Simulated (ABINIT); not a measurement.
# DyHg (Pm-3m) in ABINIT: notebook

The runs below take DyHg through single point, phonons, with LDA+U.

Everything below comes from runs of ABINIT 10.8.3 (patched build). Logs are shortened: lines on timing, memory, paths and dates and some standing lists are left out, and cuts for length are marked. The log counts tension as positive stress, the text compression.

## Step 1: The structure

The structure is cubic, space group Pm-3m (No. 221). Conventional cell: a = 3.676 Å, b = 3.676 Å, c = 3.676 Å, α = 90.00°, β = 90.00°, γ = 90.00°. Hg (site symmetry m-3m) has 8 Dy at 3.18 Å as nearest neighbours. Dy (site symmetry m-3m) has 8 Hg at 3.18 Å as nearest neighbours.

## Step 2: Single point, LDA+U, collinear spin, ferromagnetic start

Contents of run.abi:

```
pp_dirpath "./"
pseudos "Hg.LDA_PW-JTH.xml, Dy.LDA_PW-JTH.xml"

acell 6.9466332341 6.9466332341 6.9466332341
rprim
     1.0000000000     0.0000000000     0.0000000000
     0.0000000000     1.0000000000     0.0000000000
     0.0000000000     0.0000000000     1.0000000000
ntypat 2
znucl 80 66
natom 2
typat 1 2
xred
     0.5000000000     0.5000000000     0.5000000000
     0.0000000000     0.0000000000     0.0000000000

ecut 544.227725 eV
pawecutdg 40.0

kptopt 1
ngkpt 5 5 5
nshiftk 1
shiftk 0.0 0.0 0.0

ixc 7

nband 25
occopt 3
tsmear 0.00183747

nsppol 2
spinat
     0.0000000000     0.0000000000     0.0000000000
     0.0000000000     0.0000000000     5.0000000000

usepawu 1
lpawu -1 3
upawu 0.0 6.0 eV
jpawu 0.0 0.9 eV

nstep 100
tolvrs 1.0e-9

iomode 3
prtwf 0
prtden 0
prteig 0
prtebands 0
```

Potentials or basis: JTH PAW LDA v2.0.

Launch:

```bash
> abinit run.abi > log 2>&1
```

run.abo:

```text
.Version 10.8.3 of ABINIT
 Symmetries : space group Pm -3 m (#221); Bravais cP (primitive cubic)
================================================================================
 Values of the parameters that define the memory need of the present run
     intxc =       0    ionmov =       0      iscf =      17    lmnmax =      32
     lnmax =       8     mgfft =      30  mpssoang =       4    mqgrid =    3001
     natom =       2  nloc_mem =       2    nspden =       2   nspinor =       1
    nsppol =       2      nsym =      48    n1xccc =       1    ntypat =       2
    occopt =       3   xclevel =       1
       mpw =        1445          nfft =       27000          nkpt =          10
 PAW method is used; the additional fine FFT grid is defined by:
   mgfftf=        40    nfftf =     64000
================================================================================
================================================================================

--------------------------------------------------------------------------------
------------- Echo of variables that govern the present computation ------------
--------------------------------------------------------------------------------
 -outvars: echo values of preprocessed input variables --------
            acell      6.9466332341E+00  6.9466332341E+00  6.9466332341E+00 Bohr
              amu      2.00590000E+02  1.62500000E+02
             ecut      2.00000000E+01 Hartree
              ixc           7
            jpawu      0.00000000E+00  3.30743900E-02 Hartree
         kptrlatt        5    0    0      0    5    0      0    0    5
          kptrlen      3.47331662E+01
            lpawu          -1       3
            natom           2
            nband          25
            ngfft          30      30      30
          ngfftdg          40      40      40
             nkpt          10
           nspden           2
           nsppol           2
            nstep         100
             nsym          48
           ntypat           2
           occopt           3
        pawecutdg      4.00000000E+01 Hartree
           prtden           0
        prtebands           0
           prteig           0
            prtwf           0
          spgroup         221
           spinat      0.0000000000E+00  0.0000000000E+00  0.0000000000E+00
                       0.0000000000E+00  0.0000000000E+00  5.0000000000E+00
           tolvrs      1.00000000E-09
           tsmear      1.83747000E-03 Hartree
            typat      1  2
            upawu      0.00000000E+00  2.20495933E-01 Hartree
          usepawu           1
           useylm           1
           xangst      1.8379999987E+00  1.8379999987E+00  1.8379999987E+00
                       0.0000000000E+00  0.0000000000E+00  0.0000000000E+00
            xcart      3.4733166171E+00  3.4733166171E+00  3.4733166171E+00
                       0.0000000000E+00  0.0000000000E+00  0.0000000000E+00
             xred      5.0000000000E-01  5.0000000000E-01  5.0000000000E-01
                       0.0000000000E+00  0.0000000000E+00  0.0000000000E+00
            znucl       80.00000   66.00000

================================================================================

 chkinp: Checking input parameters for consistency.

================================================================================
== DATASET  1 ==================================================================

--- !DatasetInfo
iteration_state: {dtset: 1, }
dimensions: {natom: 2, nkpt: 10, mband: 25, nsppol: 2, nspinor: 1, nspden: 2, mpw: 1445, }
cutoff_energies: {ecut:  20.0, pawecutdg:  40.0, }
electrons: {nelect:   3.20000000E+01, charge:   0.00000000E+00, occopt:   3.00000000E+00, tsmear:   1.83747000E-03, }
meta: {optdriver: 0, ionmov: 0, optcell: 0, iscf: 17, paral_kgb: 0, }
...

 Exchange-correlation functional for the present dataset will be:
  LDA: Perdew-Wang 92 LSD fit to Ceperley-Alder data - ixc=7
  J.P.Perdew and Y.Wang, PRB 45, 13244 (1992)

 Real(R)+Recip(G) space primitive vectors, cartesian coordinates (Bohr,Bohr^-1):
 R(1)=  6.9466332  0.0000000  0.0000000  G(1)=  0.1439546  0.0000000  0.0000000
 R(2)=  0.0000000  6.9466332  0.0000000  G(2)=  0.0000000  0.1439546  0.0000000
 R(3)=  0.0000000  0.0000000  6.9466332  G(3)=  0.0000000  0.0000000  0.1439546
 Unit cell volume ucvol=  3.3521474E+02 bohr^3
 Angles (23,13,12)=  9.00000000E+01  9.00000000E+01  9.00000000E+01 degrees

 Coarse grid specifications (used for wave-functions):

 getcut: wavevector=  0.0000  0.0000  0.0000  ngfft=  30  30  30
[... 113 lines left out ...]
 Atom   2. Occ. for lpawu and for spin  2 =   3.54028
 => On atom   2,  local Mag. for lpawu is       -2.542482

 == Occupation matrix for correlated orbitals:

 Occupation matrix for spin  1
     0.82007    0.00000   -0.12792    0.00000    0.00000    0.00000    0.00000
     0.00000    0.96415    0.00000    0.00000    0.00000    0.00000    0.00000
    -0.12792    0.00000    0.88613    0.00000    0.00000    0.00000    0.00000
     0.00000    0.00000    0.00000    0.72099    0.00000    0.00000    0.00000
     0.00000    0.00000    0.00000    0.00000    0.88613    0.00000    0.12792
     0.00000    0.00000    0.00000    0.00000    0.00000    0.98522    0.00000
     0.00000    0.00000    0.00000    0.00000    0.12792    0.00000    0.82007

 Occupation matrix for spin  2
     0.53614    0.00000    0.41429    0.00000    0.00000    0.00000    0.00000
     0.00000    0.96527    0.00000    0.00000    0.00000    0.00000    0.00000
     0.41429    0.00000    0.32220    0.00000    0.00000    0.00000    0.00000
     0.00000    0.00000    0.00000    0.85704    0.00000    0.00000    0.00000
     0.00000    0.00000    0.00000    0.00000    0.32220    0.00000   -0.41429
     0.00000    0.00000    0.00000    0.00000    0.00000    0.00129    0.00000
     0.00000    0.00000    0.00000    0.00000   -0.41429    0.00000    0.53614

================================================================================

 ----iterations are completed or convergence reached----

 Mean square residual over all n,k,spin=   39.221E-08; max=  19.429E-05
 reduced coordinates (array xred) for    2 atoms
       0.500000000000      0.500000000000      0.500000000000
       0.000000000000      0.000000000000      0.000000000000
 rms dE/dt=  0.0000E+00; max dE/dt=  0.0000E+00; dE/dt below (all hartree)
    1       0.000000000000      0.000000000000      0.000000000000
    2       0.000000000000      0.000000000000      0.000000000000

 cartesian coordinates (angstrom) at end:
    1      1.83799999874664     1.83799999874664     1.83799999874664
    2      0.00000000000000     0.00000000000000     0.00000000000000

 cartesian forces (hartree/bohr) at end:
    1     -0.00000000000000    -0.00000000000000    -0.00000000000000
    2     -0.00000000000000    -0.00000000000000    -0.00000000000000
 frms,max,avg= 0.0000000E+00 0.0000000E+00   0.000E+00  0.000E+00  0.000E+00 h/b

 cartesian forces (eV/Angstrom) at end:
    1     -0.00000000000000    -0.00000000000000    -0.00000000000000
    2     -0.00000000000000    -0.00000000000000    -0.00000000000000
 frms,max,avg= 0.0000000E+00 0.0000000E+00   0.000E+00  0.000E+00  0.000E+00 e/A
 length scales=  6.946633234100  6.946633234100  6.946633234100 bohr
              =  3.675999997493  3.675999997493  3.675999997493 angstroms
 Fermi (or HOMO) energy (hartree) =   0.15974   Average Vxc (hartree)=  -0.38985
 Magnetization (Bohr magneton)=  2.58986913E+00
 Total spin up =  1.72949346E+01   Total spin down =  1.47050654E+01
 Eigenvalues (hartree) for nkpt=  10  k points, SPIN UP:
 kpt#   1, nband= 25, wtk=  0.00800, kpt=  0.0000  0.0000  0.0000 (reduced coord)
  -1.49329   -0.61707   -0.61707   -0.61707   -0.12893   -0.12325   -0.12325   -0.10137
  -0.10137   -0.10137    0.05923    0.05923    0.05923    0.12971    0.15621    0.15621
   0.15621    0.20710    0.20710    0.35435    0.35435    0.35435    0.36836    0.36836
   0.36836
      occupation numbers for kpt#   1
   1.00000    1.00000    1.00000    1.00000    1.00000    1.00000    1.00000    1.00000
   1.00000    1.00000    1.00000    1.00000    1.00000    1.00000    0.87271    0.87271
   0.87271    0.00000    0.00000    0.00000    0.00000    0.00000    0.00000    0.00000
   0.00000
 prteigrs : prtvol=0 or 1, do not print more k-points.

 Eigenvalues (hartree) for nkpt=  10  k points, SPIN DOWN:
 kpt#   1, nband= 25, wtk=  0.00800, kpt=  0.0000  0.0000  0.0000 (reduced coord)
  -1.45381   -0.58793   -0.58793   -0.58793   -0.12692   -0.12317   -0.12317   -0.10140
  -0.10140   -0.10140    0.12184    0.15373    0.15373    0.15373    0.21290    0.21290
   0.35731    0.35731    0.35731    0.37138    0.37138    0.37138    0.38266    0.38266
   0.38266
      occupation numbers for kpt#   1
   1.00000    1.00000    1.00000    1.00000    1.00000    1.00000    1.00000    1.00000
   1.00000    1.00000    1.00000    0.96353    0.96353    0.96353    0.00000    0.00000
   0.00000    0.00000    0.00000    0.00000    0.00000    0.00000    0.00000    0.00000
   0.00000
 prteigrs : prtvol=0 or 1, do not print more k-points.

--- !EnergyTerms
iteration_state     : {dtset: 1, }
comment             : Components of total free energy in Hartree
kinetic             :  2.13082716508468E+01
hartree             :  4.30007317603896E+01
xc                  : -8.51631111821729E+00
Ewald energy        : -1.38802426259140E+02
psp_core            :  1.18746678188318E+01
local_psp           : -1.01059746779044E+02
PAW spherical_terms : -2.02948623449795E+01
internal            : -1.92489675271312E+02
'-kT*entropy'       : -4.39251732549700E-03
total_energy        : -1.92494067788638E+02
total_energy_eV     : -5.23803042865667E+03
...

--- !EnergyTermsDC
iteration_state     : {dtset: 1, }
comment             : '"Double-counting" decomposition of free energy'
band_energy         : -6.27618779399042E+00
Ewald energy        : -1.38802426259140E+02
psp_core            :  1.18746678188318E+01
xc_dc               : -4.06498242465197E+01
PAW spherical_terms : -1.86359072082438E+01
internal            : -1.92489677689062E+02
'-kT*entropy'       : -4.39251732549700E-03
total_energy_dc     : -1.92494070206387E+02
total_energy_dc_eV  : -5.23803049444699E+03
...

--- !EnergyTermsWithPAWCore
iteration_state     : {dtset: 1, }
comment             : 'Components of total free energy, including PAW core contributions'
Total energy        : -3.17615067673202E+04
Total energy DC     : -3.17615067697379E+04
Total energy (eV)   : -8.64274628399889E+05
Total energy DC (eV): -8.64274628465680E+05
...

 Cartesian components of stress tensor (hartree/bohr^3)
  sigma(1 1)=  5.32263083E-06  sigma(3 2)=  0.00000000E+00
  sigma(2 2)=  5.32263083E-06  sigma(3 1)=  0.00000000E+00
  sigma(3 3)=  5.32263083E-06  sigma(2 1)=  0.00000000E+00

-Cartesian components of stress tensor (GPa)         [Pressure= -1.5660E-01 GPa]
- sigma(1 1)=  1.56597205E-01  sigma(3 2)=  0.00000000E+00
- sigma(2 2)=  1.56597205E-01  sigma(3 1)=  0.00000000E+00
- sigma(3 3)=  1.56597205E-01  sigma(2 1)=  0.00000000E+00

== END DATASET(S) ==============================================================
================================================================================

 -outvars: echo values of variables after computation  --------
            acell      6.9466332341E+00  6.9466332341E+00  6.9466332341E+00 Bohr
           etotal     -1.9249407021E+02
            fcart     -0.0000000000E+00 -0.0000000000E+00 -0.0000000000E+00
                      -0.0000000000E+00 -0.0000000000E+00 -0.0000000000E+00
           strten      5.3226308258E-06  5.3226308258E-06  5.3226308258E-06
                       0.0000000000E+00  0.0000000000E+00  0.0000000000E+00
           xangst      1.8379999987E+00  1.8379999987E+00  1.8379999987E+00
                       0.0000000000E+00  0.0000000000E+00  0.0000000000E+00
             xred      5.0000000000E-01  5.0000000000E-01  5.0000000000E-01
                       0.0000000000E+00  0.0000000000E+00  0.0000000000E+00
 Calculation completed.
```

Wall time 94 s (1 thread of Intel Xeon Platinum 8488C (Sapphire Rapids), shared host); peak memory 0.12 GiB.

What came out:

```
Free energy                                           : -5238.0305 eV
Pressure                                              : -0.2 GPa
Band gap on the k mesh                                : none (metal or under the smearing width)
Net moment                                            : 2.59 μB per cell
Site moments                                          : Hg -0.01; Dy +2.57 μB
Valence electrons inside the program's atomic spheres : Hg 10.03; Dy 17.78
```

Eigenvalues of the final occupation matrices:
```csv
site,spin,trace,eigenvalues
atom 2,1,6.08,0.72 0.72 0.72 0.96 0.99 0.99 0.99
atom 2,2,3.54,0.00 0.00 0.00 0.86 0.86 0.86 0.97
```

Caveat: the magnetic or orbital state may not be the lowest. Spin-orbit coupling is left out, which matters for the levels of Dy, Hg.

## Step 3: Phonons, LDA+U, collinear spin, ferromagnetic start

Contents of run.abi:

```
ndtset 2

pp_dirpath "./"
pseudos "Hg.LDA_PW-JTH.xml, Dy.LDA_PW-JTH.xml"

acell 3*1.0 Angstrom
rprim
     3.6760000000     0.0000000000     0.0000000000
     0.0000000000     3.6760000000     0.0000000000
     0.0000000000     0.0000000000     3.6760000000
ntypat 2
znucl 80 66
natom 2
typat 1 2
xred
            1/2            1/2            1/2
            0.0            0.0            0.0

ecut 544.227725 eV
pawecutdg 40.0

ngkpt 8 8 8
nshiftk 1
shiftk 0.0 0.0 0.0

ixc 7

nband 29
occopt 7
tsmear 0.00367493

nsppol 2
spinat
     0.0000000000     0.0000000000     0.0000000000
     0.0000000000     0.0000000000     5.0000000000

usepawu 1
lpawu -1 3
upawu 0.0 6.0 eV
jpawu 0.0 0.9 eV

nstep 80
nnsclo 2

prteig 0
prtebands 0
prtwf 0
prtden 0
prtpot 0

kptopt1 1
tolvrs1 1.0e-11
prtwf1 1
tolwfr1 1.0e-14
nbdbuf1 4
nline1 6

rfphon2 1
rfatpol2 1 2
rfdir2 1 1 1
getwfk2 1
kptopt2 2
nqpt2 1
qpt2 0.0 0.0 0.0
tolvrs2 1.0e-6
```

Contents of mrgddb.in:

```
merged_DDB
DyHg
2
runo_DS1_DDB
runo_DS2_DDB
```

Contents of anaddb.abi:

```
ddb_filepath "merged_DDB"
output_file "anaddb.abo"
outdata_prefix "ana"
asr 1
chneut 0
dipdip 0
dieflag 0
enunit 0
eivec 1
nph1l 1
qph1l 0.0 0.0 0.0 1.0
```

Potentials or basis: JTH PAW LDA v2.0.

Launch:

```bash
> abinit run.abi > log 2>&1
> mrgddb < mrgddb.in > mrgddb.log 2>&1
> anaddb anaddb.abi > anaddb.log 2>&1
```

run.abo:

```text
.Version 10.8.3 of ABINIT
 DATASET    1 : space group Pm -3 m (#221); Bravais cP (primitive cubic)
================================================================================
 Values of the parameters that define the memory need for DATASET  1.
     intxc =       0    ionmov =       0      iscf =      17    lmnmax =      32
     lnmax =       8     mgfft =      30  mpssoang =       4    mqgrid =    3001
     natom =       2  nloc_mem =       2    nspden =       2   nspinor =       1
    nsppol =       2      nsym =      48    n1xccc =       1    ntypat =       2
    occopt =       7   xclevel =       1
       mpw =        1456          nfft =       27000          nkpt =          35
 PAW method is used; the additional fine FFT grid is defined by:
   mgfftf=        40    nfftf =     64000
================================================================================
================================================================================

 DATASET    2 : space group Pm -3 m (#221); Bravais cP (primitive cubic)
[... 869 lines left out ...]

 -outvars: echo values of variables after computation  --------
            acell      1.8897261259E+00  1.8897261259E+00  1.8897261259E+00 Bohr
           etotal1    -1.9256581331E+02
           etotal2     1.1772766392E+00
            fcart1    -0.0000000000E+00 -0.0000000000E+00 -0.0000000000E+00
                      -0.0000000000E+00 -0.0000000000E+00 -0.0000000000E+00
            fcart2     0.0000000000E+00  0.0000000000E+00  0.0000000000E+00
                       0.0000000000E+00  0.0000000000E+00  0.0000000000E+00
            rprim      3.6760000000E+00  0.0000000000E+00  0.0000000000E+00
                       0.0000000000E+00  3.6760000000E+00  0.0000000000E+00
                       0.0000000000E+00  0.0000000000E+00  3.6760000000E+00
           strten1     3.7161131249E-05  3.7161131249E-05  3.7161131249E-05
                       0.0000000000E+00  0.0000000000E+00  0.0000000000E+00
           strten2     0.0000000000E+00  0.0000000000E+00  0.0000000000E+00
                       0.0000000000E+00  0.0000000000E+00  0.0000000000E+00
           xangst      1.8380000000E+00  1.8380000000E+00  1.8380000000E+00
                       0.0000000000E+00  0.0000000000E+00  0.0000000000E+00
             xred      5.0000000000E-01  5.0000000000E-01  5.0000000000E-01
                       0.0000000000E+00  0.0000000000E+00  0.0000000000E+00
 Calculation completed.
```

Wall time 38 min (1 thread of Intel Xeon Platinum 8488C (Sapphire Rapids), shared host); peak memory 0.97 GiB.

The run converged, but some of its settings lie outside the range that counts as converged (typed here: nnsclo = 2), so its numbers aren't taken as properties of the crystal.

What came out:

```yaml
Free_energy: -5239.9827 eV
Pressure: -1.1 GPa
Band_gap_on_the_k_mesh: none (metal or under the smearing width)
Net_moment: 4.70 μB per cell
Site_moments: Hg -0.00; Dy +4.65 μB
Highest_phonon_frequency_at_Γ: 86 cm⁻¹
```

Caveat: the magnetic or orbital state may not be the lowest.
